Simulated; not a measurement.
# Cd2SeS: properties of a relaxed candidate

This session takes a relaxed cell of Cd2SeS and sets out to measure the bulk modulus from energies at several volumes.

Program: an electronic-structure code. Level of theory: DFT PBE, scalar-relativistic, plane waves, PAW. These are calculated values, not measurements.

## 1. The starting structure

The structure is trigonal, space group P3m1 (No. 156). Conventional cell: a = 4.288 Å, b = 4.288 Å, c = 6.997 Å, α = 90.00°, β = 90.00°, γ = 120.00°. Cd (site symmetry 3m) has 1 S at 2.57 Å and 3 Se at 2.65 Å as nearest neighbours. Cd (site symmetry 3m) is surrounded by 3 S at 2.60 Å and 1 Se at 2.69 Å. Se (site symmetry 3m) is surrounded by 4 Cd at 2.65 to 2.69 Å. S (site symmetry 3m) has 4 Cd at 2.57 to 2.60 Å as nearest neighbours.

As a file:

```
Cd Se S
1.0
     4.28750    0.00000    0.00000
    -2.14375    3.71309    0.00000
     0.00000    0.00000    6.99691
Cd Se S
2 1 1
Direct
  0.00000 0.00000 0.48918
  0.33333 0.66667 0.01047
  0.33333 0.66667 0.62635
  0.00000 0.00000 0.12199
```

The cell was relaxed beforehand at this level, from a generated guess; it is a trial structure. At a tolerance of 0.02 Å it has space group P3m1 (No. 156); it has 27.85 Å³/atom, an uncorrected energy of -0.64 eV/atom over the elements and, on its mesh, gap 0.68 eV.

## 2. The cell scaled to 0.97 of its volume

input.yaml reads:

```yaml
crystal:
  lattice:
    - [4.2441934983, 0.0, 0.0]
    - [-2.1220967492, 3.6755793881, 0.0]
    - [0.0, 0.0, 6.9262336649]
  atoms:
    - { symbol: Cd, position: [0.0, 0.0, 0.4891839542] }
    - { symbol: Cd, position: [0.3333333333, 0.6666666667, 0.0104719859] }
    - { symbol: Se, position: [0.3333333333, 0.6666666667, 0.6263496685] }
    - { symbol: S, position: [0.0, 0.0, 0.1219934113] }
basis:
  ecutwfc: 420
kpoints:
  mp_grid: { grid: [6, 6, 4] }
hamiltonian:
  xc: pbe
scf:
  occupations: { method: gaussian, width: 0.02 }
output:
  forces: true
  stress: true
  eigenvalues: true
  write_density: true
  write_potential: true
  elf: true
  volumetric_format: npy
relax:
  adjacent_minimum: "off"
  f_tol: 0.01
  max_steps: 30
  cell: { stress_tol: 0.1, fix: [volume] }
```

Launch:

```console
dft run input.yaml --threads 1 --pin off --max-ram 2560MiB --backend cpu --events-out ev --progress --plain --runs-dir out
```

Standard output, shortened:

```text
Warning: RAYON_NUM_THREADS=1 ignored (pool sized by the plan → 1); use --threads N
[...]
Pseudopotentials: kind: paw
Pseudopotential: Cd, paw, valence charge 20, recommended cutoff 420 eV (normal), Cd.paw
Pseudopotential: Se, paw, valence charge 16, recommended cutoff 420 eV (normal), Se.paw
Pseudopotential: S, paw, valence charge 6, recommended cutoff 420 eV (normal), S.paw
Functional definition: PBE
[...]
Crystal: 4 atoms, lattice volume = 108.048 Å³
Basis set: ecut = 420 eV, 2093 PW (Γ), exchange–correlation on 60×60×96 points (8 copies of the dense FFT grid, shifted against one another)
Bands: 38, of which v1, the nominal top of the filled ones, is band 31 counted from 1 (30 counted from 0)
Symmetry: 6 space group operations
Space group: P3m1 (ITA 156), of the structure as read, at distance tolerance 4.8e-5 Å
k-points: 24 of 144 (time reversal used)
[...]
SCF iter   1: F=—  HF=-22882.572951 eV  |F-HF|=—  |Δ(HF+E_count)|=         —  Δρ=7.33e-4  dr2=1.23e-3  ethr=1.77e-3  ⟨swp⟩=6.3  Hψ=3561  notcnv=0
[...]
relax step   1: F+E_penalty+E_count = -22882.57432202 eV  Δ(F+E_penalty+E_count) = +0.000e0 eV  max|allowed force component| = 2.951e-2 eV/Å  Δτ_max = 0.0000 Å  P = +1.596 GPa  Ω = 108.048 Å³  fix = [volume]  reactions: volume +1.596 GPa  (6 SCF iters, dr2 threshold 1.00e-7 eV, accepted)
[...]
SCF converged after 4 iterations
Free energy (F): -22882.574430 eV
[...]
E sigma→0 (E₀):  -22882.574430 eV
Fermi energy:    7.407918 eV
[...]
--- Forces (eV/Å), atoms counted from 1 ---
  atom   1  Cd    -0.00000000     0.00000000    -0.00018131
  atom   2  Cd     0.00000000    -0.00000000     0.00087215
  atom   3  Se     0.00000000    -0.00000000    -0.00062538
  atom   4  S     -0.00000000     0.00000000    -0.00006970
[...]
--- Stress (GPa, compression-positive) ---
        1.583749      -0.000000      -0.000000
       -0.000000       1.583749       0.000000
       -0.000000       0.000000       1.591702
  P = ⅓ Tr σ = 1.5864 GPa (15.864 kbar)
--- Band table (eV; the first three rows and the last of 24) ---
[...]
--- Relaxed structure (3 steps of the walk, 3 accepted, 1 SCFs on fresh bases) ---
  F+E_penalty+E_count = -22882.57442997 eV   max|allowed force component| = 8.732e-4 eV/Å   (the final SCF, on the basis selected at the relaxed cell)
  cell:  # Å, volume = 108.0483 Å³
    - [4.24336619435252, 2.8861783421417528e-11, 1.5311182874690395e-20]
    - [-2.121683097201255, 3.674862921854947, 6.124473149950702e-20]
    - [2.4986803809702862e-20, 1.2983524115764615e-19, 6.928934661586737]
  atoms:
    - { symbol: Cd, position: [-4.8599503200980685e-20, -2.782847487043058e-17, 0.4887815978165596] }
    - { symbol: Cd, position: [0.33333333333333337, 0.6666666666666666, 0.010672563179478959] }
    - { symbol: Se, position: [0.33333333333333337, 0.6666666666666666, 0.6269308323424666] }
    - { symbol: S, position: [-4.5824822401795985e-20, -2.7824312849231793e-17, 0.1216140265614948] }
```

Wall time 17 s (1 thread of Intel Xeon 6975P-C (Granite Rapids), shared host); peak memory 0.46 GiB.

The steps of the relaxation:

| step | energy from step 1 (eV/cell) | largest force component (eV/Å) | pressure (GPa) | volume (Å³) |
| --- | --- | --- | --- | --- |
| 1 | 0.0000 | 0.0295 | 1.60 | 108.05 |
| 2 | -0.0001 | 0.0204 | 1.58 | 108.05 |
| 3 | -0.0001 | 0.0008 | 1.59 | 108.05 |
| 4 | -0.0001 | 0.0009 | 1.59 | 108.05 |

Step 1 is the start. Step 4 repeats the geometry before it on a plane-wave basis chosen anew for that cell, so its energy need not be comparable with the rows above.

|  | before | after | change |
| --- | --- | --- | --- |
| a (Å) | 4.244 | 4.243 | 0.0 % |
| b (Å) | 4.244 | 4.243 | 0.0 % |
| c (Å) | 6.926 | 6.929 | 0.0 % |
| volume (Å³/atom) | 27.01 | 27.01 | 0.0 % |
| shortest distance (Å) | 2.543 | 2.544 | 0.0 % |
| space group (0.01 Å) | P3m1 | P3m1 | same |

Forces and stress were held to the start's 6 operations: a distortion of lower symmetry was not tested.

Density in a lattice plane of the grid's cell (edges 4.24 and 6.93 Å, at 0.667 of the third edge), which holds Cd and Se.

Values in e/Å³, 12 rows by 8 columns:
```
 0.07  0.36  2.67  3.86  0.71  0.11  0.04  0.04
 0.04  0.14  0.31  0.36  0.19  0.06  0.02  0.02
 0.07  0.28  0.72  0.86  0.41  0.12  0.03  0.03
 0.16  0.67  8.88 17.09  1.23  0.26  0.08  0.06
 0.21  0.70  7.96 15.13  1.20  0.30  0.14  0.13
 0.17  0.31  0.62  0.73  0.40  0.19  0.18  0.20
 0.09  0.09  0.12  0.13  0.10  0.08  0.12  0.13
 0.05  0.03  0.03  0.03  0.03  0.04  0.06  0.06
 0.07  0.04  0.04  0.04  0.04  0.06  0.09  0.10
 0.14  0.14  0.30  0.37  0.17  0.13  0.18  0.20
 0.20  0.58  5.31  7.74  1.23  0.22  0.21  0.23
 0.15  1.22 14.92 21.73  3.20  0.24  0.12  0.12
```
Columns run along the first of these edges and rows up along the second, over one cell in 8 and 12 even steps from the bottom left corner. Atoms in the plane (fractional): Cd at (0.33, 0.01), Se at (0.33, 0.63).

ELF in the same plane.

Values, 12 rows by 8 columns:
```
0.11 0.20 0.40 0.45 0.27 0.13 0.09 0.10
0.09 0.22 0.25 0.25 0.25 0.14 0.03 0.02
0.32 0.69 0.80 0.81 0.75 0.48 0.08 0.04
0.51 0.77 0.52 0.35 0.77 0.67 0.18 0.11
0.42 0.79 0.54 0.37 0.79 0.62 0.17 0.15
0.22 0.66 0.75 0.75 0.73 0.35 0.16 0.17
0.14 0.25 0.44 0.47 0.34 0.15 0.16 0.17
0.08 0.04 0.04 0.04 0.04 0.06 0.11 0.12
0.24 0.08 0.06 0.06 0.06 0.16 0.35 0.39
0.44 0.15 0.20 0.22 0.14 0.29 0.60 0.63
0.36 0.21 0.49 0.55 0.31 0.20 0.61 0.65
0.19 0.31 0.71 0.84 0.44 0.16 0.35 0.43
```
Columns run along the first of these edges and rows up along the second, over one cell in 8 and 12 even steps from the bottom left corner. Atoms in the plane (fractional): Cd at (0.33, 0.01), Se at (0.33, 0.63).

Both are smooth fields of the valence electrons: close to the nuclei they are not physical.

Outside the cores ELF peaks at 0.88 in the shell around S, 0.8 Å from S; 0.82 in the shell around Se, 0.9 Å from Se.

## 3. Changed: xc rpbe, ecutwfc left out

input.yaml reads:

```yaml
crystal:
  lattice:
    - [4.2433661944, 0.0, 0.0]
    - [-2.1216830972, 3.6748629219, 0.0]
    - [0.0, 0.0, 6.9289346616]
  atoms:
    - { symbol: Cd, position: [0.0, 0.0, 0.4887815978] }
    - { symbol: Cd, position: [0.3333333333, 0.6666666667, 0.0106725632] }
    - { symbol: Se, position: [0.3333333333, 0.6666666667, 0.6269308323] }
    - { symbol: S, position: [0.0, 0.0, 0.1216140266] }
kpoints:
  mp_grid: { grid: [6, 6, 4] }
hamiltonian:
  xc: rpbe
scf:
  occupations: { method: gaussian, width: 0.02 }
output:
  forces: true
  eigenvalues: true
  stress: true
```

Launch:

```console
dft run input.yaml --threads 1 --pin off --max-ram 2560MiB --backend cpu --events-out ev --progress --plain --runs-dir out
```

Standard output, shortened:

```text
Warning: RAYON_NUM_THREADS=1 ignored (pool sized by the plan → 1); use --threads N
[...]
Pseudopotentials: kind: paw
Pseudopotential: Cd, paw, valence charge 20, recommended cutoff 420 eV (normal), Cd.paw
Pseudopotential: Se, paw, valence charge 16, recommended cutoff 420 eV (normal), Se.paw
Pseudopotential: S, paw, valence charge 6, recommended cutoff 420 eV (normal), S.paw
Functional definition: RPBE
[...]
Crystal: 4 atoms, lattice volume = 108.048 Å³
Basis set: ecut = 420 eV, 2093 PW (Γ), exchange–correlation on 60×60×96 points (8 copies of the dense FFT grid, shifted against one another)
Bands: 38, of which v1, the nominal top of the filled ones, is band 31 counted from 1 (30 counted from 0)
Symmetry: 6 space group operations
Space group: P3m1 (ITA 156), of the structure as read, at distance tolerance 4.8e-5 Å
k-points: 24 of 144 (time reversal used)
[...]
SCF iter   1: F=—  HF=-22908.638861 eV  |F-HF|=—  |Δ(HF+E_count)|=         —  Δρ=3.24e-3  dr2=9.94e-3  ethr=1.77e-3  ⟨swp⟩=6.5  Hψ=3599  notcnv=0
[...]
SCF iter   7: F=-22908.638510 eV  HF=-22908.638510 eV  |F-HF|=2.64e-7  |Δ(HF+E_count)|=   2.71e-6  Δρ=7.29e-6  dr2=6.97e-8  ethr=1.61e-10  ⟨swp⟩=8.2  Hψ=3935  notcnv=0
[...]
SCF converged after 7 iterations
Free energy (F): -22908.638510 eV
[...]
E sigma→0 (E₀):  -22908.638510 eV
Fermi energy:    7.620478 eV
[...]
--- Forces (eV/Å), atoms counted from 1 ---
  atom   1  Cd     0.00000000    -0.00000000    -0.00091334
  atom   2  Cd     0.00000000     0.00000000     0.00115487
  atom   3  Se     0.00000000     0.00000000     0.01044451
  atom   4  S      0.00000000     0.00000000    -0.01065020
[...]
--- Stress (GPa, compression-positive) ---
        3.622507       0.000000       0.000000
        0.000000       3.622507      -0.000000
        0.000000      -0.000000       3.634327
  P = ⅓ Tr σ = 3.6264 GPa (36.264 kbar)
--- Band table (eV; the first three rows and the last of 24) ---
[...]
```

Wall time 4.4 s (1 thread of Intel Xeon 6975P-C (Granite Rapids), shared host); peak memory 0.43 GiB.

| run | ending | energy change | pressure (GPa) | gap (eV) | force (eV/Å) | cycles | time |
| --- | --- | --- | --- | --- | --- | --- | --- |
| step 2 | converged | - | 1.6 | 0.74 | 0.00 | - | 17 s |
| variant | converged | not comparable | 3.6 | 0.92 | 0.01 | 7 | 4.4 s |

A change of functional puts the total energy on another scale; the pressure goes from 1.6 to 3.6 GPa and the gap on the mesh goes from 0.74 to 0.92 eV. At this fixed cell a higher pressure means that this functional prefers a larger volume than the reference.

## 4. Volume × 1.03

Changes to input.yaml since step 2:

```diff
@@ -2,5 +2,5 @@
   lattice:
-    - [4.2441934983, 0.0, 0.0]
-    - [-2.1220967492, 3.6755793881, 0.0]
-    - [0.0, 0.0, 6.9262336649]
+    - [4.329957888, 0.0, 0.0]
+    - [-2.164978944, 3.7498535284, 0.0]
+    - [0.0, 0.0, 7.0661952862]
   atoms:
```

Launch:

```console
dft run input.yaml --threads 1 --pin off --max-ram 2560MiB --backend cpu --events-out ev --progress --plain --runs-dir out
```

Standard output, shortened:

```text
[...]
relax step   4: F+E_penalty+E_count = -22882.57630150 eV  Δ(F+E_penalty+E_count) = -1.741e-6 eV  max|allowed force component| = 1.051e-3 eV/Å  Δτ_max = 0.0000 Å  P = -1.335 GPa  Ω = 114.732 Å³  fix = [volume]  reactions: volume -1.335 GPa  stress off target by 4.54e-3 GPa on what of the [...]
SCF converged after 4 iterations
Free energy (F): -22882.576302 eV
[...]
E sigma→0 (E₀):  -22882.576302 eV
Fermi energy:    6.531753 eV
[...]
--- Forces (eV/Å), atoms counted from 1 ---
  atom   1  Cd    -0.00000000    -0.00000000    -0.00042946
  atom   2  Cd     0.00000000     0.00000000    -0.00105146
  atom   3  Se     0.00000000     0.00000000     0.00088598
  atom   4  S     -0.00000000    -0.00000000     0.00059300
[...]
--- Stress (GPa, compression-positive) ---
       -1.332230      -0.000000      -0.000000
       -0.000000      -1.332230       0.000000
       -0.000000       0.000000      -1.339042
  P = ⅓ Tr σ = -1.3345 GPa (-13.345 kbar)
--- Band table (eV; the first three rows and the last of 24) ---
[...]
--- Relaxed structure (3 steps of the walk, 3 accepted, 1 SCFs on fresh bases) ---
  F+E_penalty+E_count = -22882.57630150 eV   max|allowed force component| = 1.051e-3 eV/Å   (the final SCF, on the basis selected at the relaxed cell)
  cell:  # Å, volume = 114.7317 Å³
    - [4.330417789213522, 0.0, -1.4301503870025988e-35]
    - [-2.165208894606761, 3.750251814458956, 1.5577633990018063e-34]
    - [-2.3339076694257125e-35, 2.800689203310855e-34, 7.064694470771698]
  atoms:
    - { symbol: Cd, position: [-1.5640491645766018e-35, -2.7755575615628914e-17, 0.48952338574248405] }
    - { symbol: Cd, position: [0.3333333333333333, 0.6666666666666666, 0.01022396333310737] }
    - { symbol: Se, position: [0.3333333333333333, 0.6666666666666666, 0.6259349890863299] }
    - { symbol: S, position: [-3.908072820587627e-36, -2.7755575615628914e-17, 0.1223166817380783] }
```

It took 17 s on 1 thread of Intel Xeon 6975P-C (Granite Rapids), shared host; peak memory 0.46 GiB.

Density in a lattice plane of the grid's cell (edges 4.33 and 7.06 Å, at 0.667 of the third edge), which holds Cd and Se.

Ten even steps from '0' (0.02 e/Å³) to '9' (27.56 e/Å³):
```
00013420000000
00000000000000
00000000000000
00000000000000
00000000000000
00001100000000
00017930000000
00017930000000
00001100000000
00000000000000
00000000000000
00000000000000
00000000000000
00000000000000
00000000000000
00000000000000
00000000000000
00001100000000
00025630000000
00037841000000
```
Columns run along the first of these edges and rows up along the second, over one cell in 14 and 20 even steps from the bottom left corner. Atoms in the plane (fractional): Cd at (0.33, 0.01), Se at (0.33, 0.63).

ELF in the same plane.

Values, 12 rows by 8 columns:
```
0.11 0.19 0.40 0.44 0.26 0.13 0.09 0.09
0.08 0.20 0.23 0.22 0.23 0.12 0.02 0.01
0.30 0.69 0.80 0.81 0.75 0.47 0.08 0.04
0.50 0.77 0.53 0.36 0.78 0.66 0.17 0.10
0.42 0.79 0.54 0.37 0.79 0.62 0.17 0.14
0.21 0.66 0.76 0.76 0.74 0.34 0.16 0.17
0.13 0.24 0.44 0.47 0.33 0.14 0.15 0.16
0.07 0.03 0.03 0.03 0.03 0.05 0.10 0.11
0.23 0.08 0.05 0.05 0.05 0.15 0.34 0.38
0.43 0.15 0.18 0.21 0.14 0.28 0.59 0.62
0.35 0.20 0.48 0.54 0.30 0.20 0.60 0.64
0.18 0.30 0.70 0.84 0.43 0.15 0.34 0.41
```
Columns run along the first of these edges and rows up along the second, over one cell in 8 and 12 even steps from the bottom left corner. Atoms in the plane (fractional): Cd at (0.33, 0.01), Se at (0.33, 0.63).

Both are smooth fields of the valence electrons: close to the nuclei they are not physical.

The highest ELF values outside the cores: 0.89 in the shell around S, 0.8 Å from S; 0.82 in the shell around Se, 0.9 Å from Se.

## 5. Changed: xc_grid 2, occupations.width 0.05

input.yaml reads:

```yaml
crystal:
  lattice:
    - [4.3304177892, 0.0, 0.0]
    - [-2.1652088946, 3.7502518145, 0.0]
    - [0.0, 0.0, 7.0646944708]
  atoms:
    - { symbol: Cd, position: [0.0, 0.0, 0.4895233857] }
    - { symbol: Cd, position: [0.3333333333, 0.6666666667, 0.0102239633] }
    - { symbol: Se, position: [0.3333333333, 0.6666666667, 0.6259349891] }
    - { symbol: S, position: [0.0, 0.0, 0.1223166817] }
basis:
  ecutwfc: 420
  xc_grid: 2
kpoints:
  mp_grid: { grid: [6, 6, 4] }
hamiltonian:
  xc: pbe
scf:
  occupations: { method: gaussian, width: 0.05 }
output:
  forces: true
  eigenvalues: true
  stress: true
```

Launch:

```console
dft run input.yaml --threads 1 --pin off --max-ram 2560MiB --backend cpu --events-out ev --progress --plain --runs-dir out
```

Standard output, shortened:

```text
Warning: RAYON_NUM_THREADS=1 ignored (pool sized by the plan → 1); use --threads N
[...]
Pseudopotentials: kind: paw
Pseudopotential: Cd, paw, valence charge 20, recommended cutoff 420 eV (normal), Cd.paw
Pseudopotential: Se, paw, valence charge 16, recommended cutoff 420 eV (normal), Se.paw
Pseudopotential: S, paw, valence charge 6, recommended cutoff 420 eV (normal), S.paw
Functional definition: PBE
[...]
Crystal: 4 atoms, lattice volume = 114.732 Å³
Basis set: ecut = 420 eV, 2249 PW (Γ), exchange–correlation on 60×60×96 points (8 copies of the dense FFT grid, shifted against one another)
Bands: 38, of which v1, the nominal top of the filled ones, is band 31 counted from 1 (30 counted from 0)
Symmetry: 6 space group operations
Space group: P3m1 (ITA 156), of the structure as read, at distance tolerance 4.9e-5 Å
k-points: 24 of 144 (time reversal used)
[...]
SCF iter   1: F=—  HF=-22882.575264 eV  |F-HF|=—  |Δ(HF+E_count)|=         —  Δρ=8.40e-4  dr2=1.88e-3  ethr=1.77e-3  ⟨swp⟩=6.4  Hψ=3504  notcnv=0  defer=6
[...]
SCF iter   7: F=-22882.576301 eV  HF=-22882.576301 eV  |F-HF|=2.52e-8  |Δ(HF+E_count)|=   2.43e-7  Δρ=3.82e-6  dr2=2.18e-8  ethr=1.61e-10  ⟨swp⟩=6.8  Hψ=3608  notcnv=0
[...]
SCF converged after 7 iterations
Free energy (F): -22882.576301 eV
[...]
E sigma→0 (E₀):  -22882.576301 eV
Fermi energy:    6.532964 eV
[...]
--- Forces (eV/Å), atoms counted from 1 ---
  atom   1  Cd     0.00000000     0.00000000    -0.00045813
  atom   2  Cd     0.00000000    -0.00000000    -0.00103893
  atom   3  Se     0.00000000    -0.00000000     0.00090645
  atom   4  S      0.00000000     0.00000000     0.00057630
[...]
--- Stress (GPa, compression-positive) ---
       -1.332335       0.000000      -0.000000
        0.000000      -1.332335       0.000000
       -0.000000       0.000000      -1.339136
  P = ⅓ Tr σ = -1.3346 GPa (-13.346 kbar)
--- Band table (eV; the first three rows and the last of 24) ---
[...]
```

Wall time 4.2 s (1 thread of Intel Xeon 6975P-C (Granite Rapids), shared host); peak memory 0.44 GiB.

| run | ending | energy change | pressure (GPa) | gap (eV) | force (eV/Å) | cycles | time |
| --- | --- | --- | --- | --- | --- | --- | --- |
| step 4 | converged | 0 | -1.3 | 0.62 | 0.00 | - | 17 s |
| variant | converged | 0.0 meV/atom (σ→0) | -1.3 | 0.62 | 0.00 | 7 | 4.2 s |

The changed input (smearing) leaves the energy the same to the digits printed.

## 6. Volume × 0.94

input.yaml reads:

```yaml
crystal:
  lattice:
    - [4.1991612485, 0.0, 0.0]
    - [-2.0995806243, 3.6365803158, 0.0]
    - [0.0, 0.0, 6.8567530097]
  atoms:
    - { symbol: Cd, position: [0.0, 0.0, 0.4887815978] }
    - { symbol: Cd, position: [0.3333333333, 0.6666666667, 0.0106725632] }
    - { symbol: Se, position: [0.3333333333, 0.6666666667, 0.6269308323] }
    - { symbol: S, position: [0.0, 0.0, 0.1216140266] }
basis:
  ecutwfc: 420
kpoints:
  mp_grid: { grid: [6, 6, 4] }
hamiltonian:
  xc: pbe
scf:
  occupations: { method: gaussian, width: 0.02 }
output:
  forces: true
  stress: true
  eigenvalues: true
relax:
  adjacent_minimum: "off"
  f_tol: 0.01
  max_steps: 30
  cell: { stress_tol: 0.1, fix: [volume] }
```

Launch:

```console
dft run input.yaml --threads 1 --pin off --max-ram 2560MiB --backend cpu --events-out ev --progress --plain --runs-dir out
```

Standard output, shortened:

```text
Warning: RAYON_NUM_THREADS=1 ignored (pool sized by the plan → 1); use --threads N
[...]
Pseudopotentials: kind: paw
Pseudopotential: Cd, paw, valence charge 20, recommended cutoff 420 eV (normal), Cd.paw
Pseudopotential: Se, paw, valence charge 16, recommended cutoff 420 eV (normal), Se.paw
Pseudopotential: S, paw, valence charge 6, recommended cutoff 420 eV (normal), S.paw
Functional definition: PBE
[...]
Crystal: 4 atoms, lattice volume = 104.707 Å³
Basis set: ecut = 420 eV, 1985 PW (Γ), exchange–correlation on 60×60×96 points (8 copies of the dense FFT grid, shifted against one another)
Bands: 38, of which v1, the nominal top of the filled ones, is band 31 counted from 1 (30 counted from 0)
Symmetry: 6 space group operations
Space group: P3m1 (ITA 156), of the structure as read, at distance tolerance 4.7e-5 Å
k-points: 24 of 144 (time reversal used)
[...]
        3.456457       0.000000      -0.000000
        0.000000       3.456457      -0.000000
       -0.000000      -0.000000       3.464518
  P = ⅓ Tr σ = 3.4591 GPa (34.591 kbar)
--- Band table (eV; the first three rows and the last of 24) ---
[...]
--- Relaxed structure (3 steps of the walk, 3 accepted, 1 SCFs on fresh bases) ---
  F+E_penalty+E_count = -22882.52236469 eV   max|allowed force component| = 5.554e-4 eV/Å   (the final SCF, on the basis selected at the relaxed cell)
  cell:  # Å, volume = 104.7066 Å³
    - [4.198048818926412, 2.8859894864817587e-11, 3.488886736697351e-33]
    - [-2.0990244094881993, 3.635616923503102, -3.626667183237292e-33]
    - [5.696955467228361e-33, -3.5489230779455364e-33, 6.8603873959676696]
  atoms:
    - { symbol: Cd, position: [-4.2432020658382075e-34, -2.775557561562892e-17, 0.4883017724419371] }
    - { symbol: Cd, position: [0.33333333333333337, 0.6666666666666667, 0.010941039084999077] }
    - { symbol: Se, position: [0.33333333333333337, 0.6666666666666667, 0.6274971637857679] }
    - { symbol: S, position: [-1.0537062479238949e-34, -2.775557561562892e-17, 0.12125904458729587] }
```

Wall time 15 s (1 thread of Intel Xeon 6975P-C (Granite Rapids), shared host); peak memory 0.42 GiB.

Step by step:

| step | E - E(step 1) (eV/cell) | largest force component (eV/Å) | pressure (GPa) | volume (Å³) |
| --- | --- | --- | --- | --- |
| 1 | 0.0000 | 0.0273 | 3.47 | 104.71 |
| 2 | -0.0001 | 0.0156 | 3.46 | 104.71 |
| 3 | -0.0001 | 0.0005 | 3.46 | 104.71 |
| 4 | -0.0001 | 0.0006 | 3.46 | 104.71 |

Step 1 is the start. Step 4 repeats the geometry before it on a plane-wave basis chosen anew for that cell, so its energy need not be comparable with the rows above.

|  | before | after | change |
| --- | --- | --- | --- |
| a (Å) | 4.199 | 4.198 | 0.0 % |
| b (Å) | 4.199 | 4.198 | 0.0 % |
| c (Å) | 6.857 | 6.860 | +0.1 % |
| volume (Å³/atom) | 26.18 | 26.18 | 0.0 % |
| shortest distance (Å) | 2.518 | 2.518 | 0.0 % |
| space group (0.01 Å) | P3m1 | P3m1 | same |

Forces and stress were held to the start's 6 operations: a distortion of lower symmetry was not tested.

(Continued in part 2 of 2.)
